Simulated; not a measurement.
# CrCuO2 (P1): convergence with xc grid

Aim: find how far xc grid must go before the results for CrCuO2 settle, at PBE. This setting moves, with any that are tied to it; all else stays.

Program: an electronic-structure code. These are calculated values, not measurements. Logs are shortened: lines on timing, memory, paths and dates and some standing lists are left out, and cuts for length are marked.

### 1 The cell of the first run

The typed cell holds 4 atoms: a = 5.953 Å, b = 5.953 Å, c = 5.953 Å, α = 28.92°, β = 28.92°, γ = 28.92°.

The cell isn't the ideal one: atoms moved at random, drawn with an rms of 0.05 Å.

### 2 With xc grid 1

input.yaml reads:

```yaml
crystal:
  lattice:
    - [1.4867, 0.8583466452, 5.7]
    - [-1.4867, 0.8583466452, 5.7]
    - [0.0, -1.7166932904, 5.7]
  atoms:
    - { symbol: Cu, position: [-0.013731, 0.003453, 0.013153], spin: 0.6 }
    - { symbol: Cr, position: [0.50832, 0.497352, 0.491387], spin: 3.0 }
    - { symbol: O, position: [0.892534, 0.896779, 0.886135] }
    - { symbol: O, position: [0.104969, 0.116747, 0.099475] }
kpoints:
  mp_grid: { grid: [6, 6, 6] }
scf:
  occupations: { method: fermi_dirac, width: 0.05 }
hamiltonian:
  xc: pbe
  pseudopotentials: { kind: all_electron, lapw: { basis_error: 0.001 } }
magnetization:
  spin_polarized: true
output:
  forces: true
  stress: true
  eigenvalues: true
basis:
  xc_grid: 1
```

Potentials or basis: all-electron LAPW, scalar-relativistic.

On the command line:

```console
$ dft run input.yaml --threads 4 --pin off --max-ram 12288MiB --backend cpu --events-out ev --progress --plain --runs-dir out
```

Wall time 2 min (4 threads of Arm Neoverse V1, shared host); peak memory 1.3 GiB.

What came out:

```yaml
Free_energy: -77727.5664 eV
Pressure: 4.1 GPa
Largest_force: 0.722 eV/Å
Band_gap_on_the_k_mesh: 1.11 eV, indirect (least direct gap 1.37 eV)
Net_moment: 3.00 μB per cell
Absolute_moment: 3.05 μB per cell
Site_moments: Cu +0.02; Cr +2.56; O +0.01 μB
```

### 3 With xc grid 2

input.yaml: that of step 2 with these lines changed.

```diff
@@ -24,2 +24,2 @@
 basis:
-  xc_grid: 1
+  xc_grid: 2
```

Potentials or basis: all-electron LAPW, scalar-relativistic.

On the command line:

```console
$ dft run input.yaml --threads 4 --pin off --max-ram 12288MiB --backend cpu --events-out ev --progress --plain --runs-dir out
```

Wall time 2 min (4 threads of Arm Neoverse V1, shared host); peak memory 1.3 GiB.

What came out:

```
Free energy            : -77727.5664 eV
Pressure               : 4.1 GPa
Largest force          : 0.722 eV/Å
Band gap on the k mesh : 1.11 eV, indirect (least direct gap 1.37 eV)
Net moment             : 3.00 μB per cell
Absolute moment        : 3.05 μB per cell
Site moments           : Cu +0.02; Cr +2.56; O +0.01 μB
```

### 4 With xc grid 3

input.yaml: that of step 3 with these lines changed.

```diff
@@ -24,2 +24,2 @@
 basis:
-  xc_grid: 2
+  xc_grid: 3
```

On the command line:

```console
$ dft run input.yaml --threads 4 --pin off --max-ram 12288MiB --backend cpu --events-out ev --progress --plain --runs-dir out
```

Run time: 2.1 min. Hardware: 4 threads of Arm Neoverse V1, shared host; peak memory 1.3 GiB.

The run converged. Its results:

```
Free energy            : -77727.5664 eV
Pressure               : 4.1 GPa
Largest force          : 0.722 eV/Å
Band gap on the k mesh : 1.11 eV, indirect (least direct gap 1.37 eV)
Net moment             : 3.00 μB per cell
Absolute moment        : 3.05 μB per cell
Site moments           : Cu +0.02; Cr +2.56; O +0.01 μB
```

### 5 With xc grid 4

input.yaml: that of step 4 with these lines changed.

```diff
@@ -24,2 +24,2 @@
 basis:
-  xc_grid: 3
+  xc_grid: 4
```

Potentials or basis: all-electron LAPW, scalar-relativistic.

On the command line:

```console
$ dft run input.yaml --threads 4 --pin off --max-ram 12288MiB --backend cpu --events-out ev --progress --plain --runs-dir out
```

Output:

```text
Warning: RAYON_NUM_THREADS=4 ignored (pool sized by the plan → 4); use --threads N
LAPW: plane waves up to 11.593 Å⁻¹, error target 1.0e-3 eV per atom; small_component_spin mean_spin; O in spheres of 0.810 Å, 8 of its electrons in bands, Dirac shells []; Cr in spheres of 1.005 Å, 22 of its electrons in bands, Dirac shells []; Cu in spheres of 1.005 Å, 19 of its electrons in bands, Dirac shells [] (how accurate: hamiltonian.pseudopotentials.lapw.basis_error, Limitations)
Engine: dft, aarch64-unknown-linux-gnu
Pseudopotentials: kind: all_electron
Pseudopotential: Cu, LAPW, valence charge 19, lapw/all_electron/scalar/gaussian/Cu, Koelling and Harmon's equation, gaussian nucleus
Pseudopotential: Cr, LAPW, valence charge 22, lapw/all_electron/scalar/gaussian/Cr, Koelling and Harmon's equation, gaussian nucleus
Pseudopotential: O, LAPW, valence charge 8, lapw/all_electron/scalar/gaussian/O, Koelling and Harmon's equation, gaussian nucleus
Functional definition: PBE
  parameter kappa = 0.804
  parameter beta = 0.06672455060314922
  exchange = pbe_x(kappa = kappa, mu = beta*pi^2/3)
  correlation = pbe_c(beta = beta)
Crystal: 4 atoms, lattice volume = 43.643 Å³
Basis set: ecut = 512.0831115253278 eV, 1173 PW (Γ), FFT grids on a1−a3, a2−a3, a3, exchange–correlation at level 4
Bands: 37, of which v1, the nominal top of the filled ones, is band 29 counted from 1 (28 counted from 0)
Symmetry: 1 space group operations
Space group: P1 (ITA 1), of the structure as read, at distance tolerance 3.5e-5 Å
Magnetic group: BNS 1.1 (UNI 1), of the structure as read, at distance tolerance 3.5e-5 Å
k-points: 112 of 216 (time reversal used)
Non-local potential: Cu, projectors of the file, none
Non-local potential: Cr, projectors of the file, none
Non-local potential: O, projectors of the file, none
Initial density: superposition of atomic densities (chi_scale 0.1, normalization cell, long waves kept (reshape's long-wave potential 0.27 eV rms))
Starting moments: Σ|m| = 3.6 μB on 2 of 4 sites
Initial wavefunctions: plane waves of lowest kinetic energy (no species holds an atomic orbital)
[... 14 lines left out ...]
SCF iter   6: F=—  HF=-77727.568470 eV  |F-HF|=—  |Δ(HF+E_count)|=   1.70e-4  Δρ=1.42e-3 (↑1.42e-3 ↓1.07e-3)  dr2=1.91e-3  dr2_m=5.54e-5  M=3.000 μB ∫|m|=3.055 μB  β_m=0.65  ethr=4.34e-5  ⟨swp⟩=2.3  Hψ=25419  notcnv=0
SCF iter   7: F=—  HF=-77727.566321 eV  |F-HF|=—  |Δ(HF+E_count)|=   2.15e-3  Δρ=3.64e-4 (↑3.64e-4 ↓3.48e-4)  dr2=1.49e-4  dr2_m=7.62e-6  M=3.000 μB ∫|m|=3.051 μB  β_m=0.68  ethr=3.35e-6  ⟨swp⟩=3.0  Hψ=24895  notcnv=0
SCF iter   8: F=—  HF=-77727.566369 eV  |F-HF|=—  |Δ(HF+E_count)|=   4.81e-5  Δρ=1.22e-4 (↑1.14e-4 ↓1.22e-4)  dr2=1.98e-5  dr2_m=4.33e-7  M=3.000 μB ∫|m|=3.050 μB  β_m=0.83  ethr=2.62e-7  ⟨swp⟩=2.3  Hψ=23704  notcnv=0
SCF iter   9: F=—  HF=-77727.566383 eV  |F-HF|=—  |Δ(HF+E_count)|=   1.38e-5  Δρ=9.85e-5 (↑9.85e-5 ↓8.51e-5)  dr2=1.82e-5  dr2_m=3.19e-8  M=3.000 μB ∫|m|=3.050 μB  β_m=0.64  ethr=3.47e-8  ⟨swp⟩=3.0  Hψ=25744  notcnv=0
SCF iter  10: F=—  HF=-77727.566378 eV  |F-HF|=—  |Δ(HF+E_count)|=   5.13e-6  Δρ=3.61e-5 (↑3.61e-5 ↓3.28e-5)  dr2=2.24e-6  dr2_m=7.79e-9  M=3.000 μB ∫|m|=3.050 μB  β_m=0.68  ethr=3.19e-8  ⟨swp⟩=2.0  Hψ=23635  notcnv=0
SCF iter  11: F=—  HF=-77727.566377 eV  |F-HF|=—  |Δ(HF+E_count)|=   1.46e-7  Δρ=1.23e-5 (↑1.22e-5 ↓1.23e-5)  dr2=3.51e-7  dr2_m=4.69e-9  M=3.000 μB ∫|m|=3.050 μB  β_m=0.80  ethr=3.92e-9  ⟨swp⟩=2.0  Hψ=23632  notcnv=0
SCF iter  12: F=-77727.566378 eV  HF=-77727.566378 eV  |F-HF|=1.01e-7  |Δ(HF+E_count)|=   1.72e-7  Δρ=4.35e-6 (↑4.35e-6 ↓3.81e-6)  dr2=5.76e-8  dr2_m=8.86e-11  M=3.000 μB ∫|m|=3.050 μB  ethr=6.16e-10  ⟨swp⟩=3.0  Hψ=24092  notcnv=0
SCF 1 converged in 12 iterations: F = -77727.566378 eV  dr2 = 5.76e-8
SCF converged after 12 iterations
Magnetization: 3.0000 μB (30.0000 up, 27.0000 down)
Absolute magnetization: 3.0501 μB (∫|ρ↑−ρ↓|)
Spin contamination: 0.0196 ħ² per cell (⟨S²⟩ above its minimum at these occupations)
Per-site moments (μB) at R_I (Å): [(0.01940993278791403, 1.0052190108900805), (2.564356135366058, 1.0052190108900805), (0.007239568919674255, 0.8099149752664534), (0.008189916496547323, 0.8099149752664534)]
Free energy (F): -77727.566378 eV
Harris-Foulkes:  -77727.566378 eV  (|F-HF|=1.01e-7)
Internal energy: -77727.566377 eV  (E = F + TS)
E sigma→0 (E₀):  -77727.566377 eV
Entropy (-TS):   -0.000001 eV (-0.000 meV/atom)
Fermi energy:    12.575233 eV
--- Per-component energies (eV) ---
  E_band       = -7226.296868
  E_kinetic    = 78831.276784
  E_xc         = -3635.822610
  E_electrostatic = -152923.020551  (all electrons and nuclei)
  E_smearing   = -0.000001  (= −TS)
  E_closure    = 0.000000  (closes the sum)
  E_atoms      = -77698.582693  (free atoms, spherical and without spin; not in F)
  Σ components = -77727.566378   (vs F -77727.566378, Δ=0.00e0)
  Basis errors (estimates in eV, not in F): energy 4.8e-4 per atom: plane waves 4.3e-4 (2.5e-4 summed), levels above the bands 2.0e-102, relativity 5.9e-8, radial functions 4.9e-5, core shells 5.2e-8; eigenvalues (radial functions only) 1.5e-5; not estimated: angular momenta, meshes, grids; target (lapw.basis_error) 1.0e-3; muffin-tin radii O 0.810 Å, Cr 1.005 Å, Cu 1.005 Å
--- Forces (eV/Å), atoms counted from 1 ---
  atom   1  Cu     0.02681307     0.12957311    -0.70933114
  atom   2  Cr    -0.42919793    -0.02475392     0.27156897
  atom   3  O      0.12921835    -0.03967492     0.04382694
  atom   4  O      0.27317447    -0.06514369     0.39393250
  max |Σ_I F_I| component: 7.96e-6 eV/Å
--- Stress (GPa, compression-positive) ---
        3.997875       0.257913      -0.457349
        0.257913       4.080419       0.232156
       -0.457349       0.232156       4.340825
  P = ⅓ Tr σ = 4.1397 GPa (41.397 kbar)
--- Band table (eV; the first three rows and the last of 224) ---
  k-point 0 ↑: bands = ["-653.4873", "-546.7994", "-546.7991", "-546.7981", "-494.6640", "-494.5682", "-100.0458", "-60.9658", "-57.5980", "-57.3510", "-57.3502", "-32.3106", "-32.2414", "-32.2409", "-8.3305", "-6.8325", "3.6745", "6.1611", "6.1780", "7.8816", "8.0200", "9.1121", "9.1168", "9.8314", "9.8318", "10.0942", "10.0982", "10.8444", "10.8682", "11.1768", "14.1540", "14.8986", "14.9468", "18.5581", "20.4659", "24.5607", "29.0689"]
  k-point 1 ↑: bands = ["-653.4873", "-546.7994", "-546.7991", "-546.7981", "-494.6640", "-494.5682", "-100.0456", "-60.9607", "-57.5977", "-57.3533", "-57.3518", "-32.3023", "-32.2882", "-32.2514", "-8.0697", "-6.8591", "4.0557", "5.6383", "6.3523", "7.4228", "8.3043", "8.5210", "8.8220", "9.7902", "9.9920", "10.0857", "10.1362", "11.0240", "11.2956", "11.3692", "14.2583", "14.5946", "14.7834", "19.6257", "21.0657", "24.7159", "25.5407"]
  k-point 2 ↑: bands = ["-653.4873", "-546.7994", "-546.7991", "-546.7981", "-494.6640", "-494.5682", "-100.0452", "-60.9505", "-57.5971", "-57.3593", "-57.3534", "-32.3821", "-32.2847", "-32.2721", "-7.5047", "-6.9219", "4.8225", "5.1033", "6.1734", "6.6958", "7.7931", "7.8344", "9.1556", "10.1031", "10.2565", "10.2935", "10.3352", "11.1346", "11.5853", "11.6457", "14.0916", "14.6491", "14.8119", "19.7918", "21.3949", "23.1312", "24.7866"]
  k-point 111 ↓: bands = ["-652.3617", "-545.9487", "-545.9469", "-545.9186", "-494.6572", "-494.5620", "-100.0373", "-58.0115", "-57.5834", "-57.3446", "-57.3438", "-29.3633", "-29.3614", "-29.3568", "-8.0890", "-6.9850", "5.2306", "6.1258", "6.7768", "6.8126", "8.1790", "8.4934", "8.4966", "9.8601", "9.8603", "10.8759", "10.8845", "13.8746", "13.8869", "14.6900", "15.2552", "15.9953", "16.0261", "17.6644", "21.2440", "25.5116", "29.2456"]
```

It took 2.1 min on 4 threads of Arm Neoverse V1, shared host; peak memory 1.3 GiB.

What came out:

| Item | Value |
| --- | --- |
| Free energy | -77727.5664 eV |
| Pressure | 4.1 GPa |
| Largest force | 0.722 eV/Å |
| Band gap on the k mesh | 1.11 eV, indirect (least direct gap 1.37 eV) |
| Net moment | 3.00 μB per cell |
| Absolute moment | 3.05 μB per cell |
| Site moments | Cu +0.02; Cr +2.56; O +0.01 μB |

### 6 Summary

```csv
xc grid,"energy less the tightest run, at zero smearing (meV/atom)",SCF cycles,CPU time (s),peak memory (GiB)
1,0.00,12,480,1.3
2,0.00,12,480,1.3
3,0.00,12,500,1.3
4,0.00,12,510,1.3
```

Against the tightest run, the energy stays within 1 meV/atom from 1 on. The tightest run that finished is the yardstick and may itself not be fully converged.

Caveats: only a ferromagnetic start was run, and an antiferromagnetic order may lie lower in energy.
